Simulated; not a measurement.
What DFT gives for Li$_{2}$CO$_{3}$

```xyz
12
Lattice="4.1896 2.4947 0.0000 4.1896 -2.4947 0.0000 2.5923 0.0000 -5.6421" Properties=species:S:1:pos:R:3 pbc="T T T"
Li    6.2654   -0.2779   -0.9524
Li    3.4101   -0.2779   -1.8687
Li    4.7062    0.2779   -4.6897
Li    7.5615    0.2779   -3.7734
C     6.1339   -2.1574   -4.2316
C     4.8377    2.1574   -1.4105
O     6.1339   -0.8826   -4.2316
O     4.8377    0.8826   -1.4105
O     3.0095   -0.3163   -3.8727
O     9.2583   -0.3163   -4.5904
O     7.9622    0.3163   -1.7694
O     1.7133    0.3163   -1.0517
```

Single point with r2SCAN, no spin polarisation. Cutoff 500 eV, PAW datasets, 5×5×4 Γ-centred k mesh, fermi-dirac filling (width 0.1 eV).

Problem. What is the character of the valence top and the conduction bottom?

Solution. Within 0.7 eV of the edges, the states project mainly on O p (98 %) below the gap and on C p (49 %) and O p (36 %) above it.

Problem. What does the stress say?

Solution. The pressure is -1.9 GPa (compression positive), so with the atoms held at these fractions the cell would first shrink. The principal stresses -2.8, -1.8, -1.2 GPa differ, so its shape would change too.

Problem. What is the band gap?

Solution. The gap is 5.80 eV, indirect (the least direct gap found is 5.92 eV).

Problem. Where is the largest force?

Solution. The largest is on O12 (and as large on other atoms): 0.33 eV/Å, components (-0.26, -0.19, -0.07). It makes 5° with the line to a nearest neighbour, C6 at 1.30 Å, pointing towards it.

Problem. Give the Bader charges.

Solution. Bader charges in e: Li +0.90, C +2.35, O -1.39. In the mean C gives up most and O takes most.

Origin: a database entry at a rescaled volume.

Timing: the run behind this (12 atoms in its input) took 1.7 min of wall time on one thread (processor not recorded). The program was a development build.
